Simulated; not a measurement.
Input and command of a calculation (plane waves; scalar-relativistic PAW potentials unless the input names others):

```yaml
crystal:
  lattice:
    - [5.391690013, 0.0, 0.0]
    - [-2.6958450065, 4.6693405206, 0.0]
    - [0.0, 0.0, 6.3209147247]
  atoms:
    - { symbol: K, position: [0.6666666667, 0.3333333333, 0.9374849816] }
    - { symbol: K, position: [0.3333333333, 0.6666666667, 0.4374849816] }
    - { symbol: Cl, position: [0.6666666667, 0.3333333333, 0.4375150184] }
    - { symbol: Cl, position: [0.3333333333, 0.6666666667, -0.0624849816] }
basis:
  ecutwfc: 420
kpoints:
  mp_grid: { grid: [0, 6, 4] }
hamiltonian:
  xc: pbe
scf:
  occupations: { method: gaussian, width: 0.02 }
  max_iter: 100
output:
  forces: true
  eigenvalues: true
  stress: true
```

```bash
dft run input.yaml --threads 1 --pin off --max-ram 2560MiB --backend cpu --events-out ev --progress --plain --runs-dir out
```

Question: What is wrong with this input?

Answer: The program refuses it, because of a mesh with a zero (kpoints.mp_grid.grid: [6, 6, 4] → [0, 6, 4]). With the sound run's settings it is accepted.

Abridged log:
```
Error: invalid value for `kpoints.mp_grid.grid`: each dimension must be in 1..=255
```